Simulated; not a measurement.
**Energy ranking of TaCo₂ structures**

Computed with DFT PBE, scalar-relativistic, plane waves, PAW. Settings: cutoff 420 eV, Γ-centred meshes spaced at most about 0.3 Å⁻¹, and about 0.25 Å⁻¹ or finer for metals (2π included), Gaussian smearing. Spin is collinear in cells that carry moments; the others ran without spin or lost their moments.

The zero of energy is the elements' standard structures at the same level; no fitted shifts are applied.

These are static total energies at zero pressure. Only the structures computed here compete, so a lower one can exist. The k mesh leaves some 4 meV/atom of noise in the energy of each metallic cell. Spin–orbit coupling, which can matter for Ta, is left out. The magnetic state reached may not be the lowest.

Invented guesses and database cells were relaxed alike, and ends that match in structure, energy and magnetic state were merged. ΔE counts from the first row. Coordination counts all near atoms (those within 1.25 times the shortest distance at each site; a plus sign parts nearer from farther groups; a slash parts the counts of unlike sites). The ends were matched against large subsets of the Crystallography Open Database and the Materials Project, so a missing match doesn't prove that a structure is unreported.

| # | reached from | type and space group | atoms | Å³/atom | coordination | ΔE (meV/atom) | gap on mesh (eV) | moments | in databases |
| --- | --- | --- | --- | --- | --- | --- | --- | --- | --- |
| 1 | a cell as deposited in COD | cubic Laves (C15), Fd-3m (No. 227) | 6 | 12.7 | Ta 16, Co 6+6 | 0 | 0.00 | parallel, 0.4 μB | COD |
| 2 | a Materials Project cell | hexagonal Laves (C14), P6_3/mmc (No. 194) | 12 | 12.7 | Ta 16, Co 6+6 | 5 | 0.00 | parallel, 0.5 μB | Materials Project |
| 3 | random cell | P6/mmm (No. 191) | 3 | 13.2 | Ta 14, Co 3+6 | 269 | 0.00 | none | no match |
| 4 | random cell | P4/nmm (No. 129) | 6 | 15.2 | Ta 6+4, Co 8/6+4 | 634 | 0.00 | parallel, 0.8 μB | no match |

The first two are tied within the noise. The first: Space group Fd-3m (No. 227), cubic, a = 6.725 Å. Around Ta lie 12 Co at 2.79 Å and 4 Ta at 2.91 Å; around Co lie 6 Co at 2.38 Å and 6 Ta at 2.79 Å. Its energy over the elements is −0.23 eV/atom. It is a structure that the Crystallography Open Database (COD) lists.

```
Ta Co
1.0
     0.00000    3.36262    3.36262
     3.36262    0.00000    3.36262
     3.36262    3.36262    0.00000
Ta Co
2 4
Direct
  0.50000 0.50000 0.50000
  0.75000 0.75000 0.75000
  0.12500 0.12500 0.12500
  0.62500 0.12500 0.12500
  0.12500 0.12500 0.62500
  0.12500 0.62500 0.12500
```

The second: Space group P6_3/mmc (No. 194), hexagonal, a = 4.765 Å, c = 7.743 Å. Ta has 12 Co at 2.78–2.80 Å and 4 Ta at 2.87–2.93 Å; Co on a site of symmetry mm2 has 6 Co at 2.36–2.41 Å and 6 Ta at 2.78–2.79 Å; around Co on a site of symmetry -3m lie 6 Co at 2.38 Å and 6 Ta at 2.80 Å. Counting all near atoms, the first and the second both have Ta 16, Co 6+6. Cells relaxed within their symmetry can be saddle points.

Space group P6_3/mmc (No. 194). a = 4.765 Å, b = 4.765 Å, c = 7.743 Å, α = 90.00°, β = 90.00°, γ = 120.00°
| atom | site | symmetry | x | y | z |
| --- | --- | --- | --- | --- | --- |
| Ta | 4f | 3m. | 0.6667 | 0.3333 | 0.5650 |
| Co | 6h | mm2 | 0.1684 | 0.3368 | 0.7500 |
| Co | 2a | -3m. | 0.0000 | 0.0000 | 0.5000 |

Some structure types and database cells were kept out of the candidates from the start, so a known form may be missing.
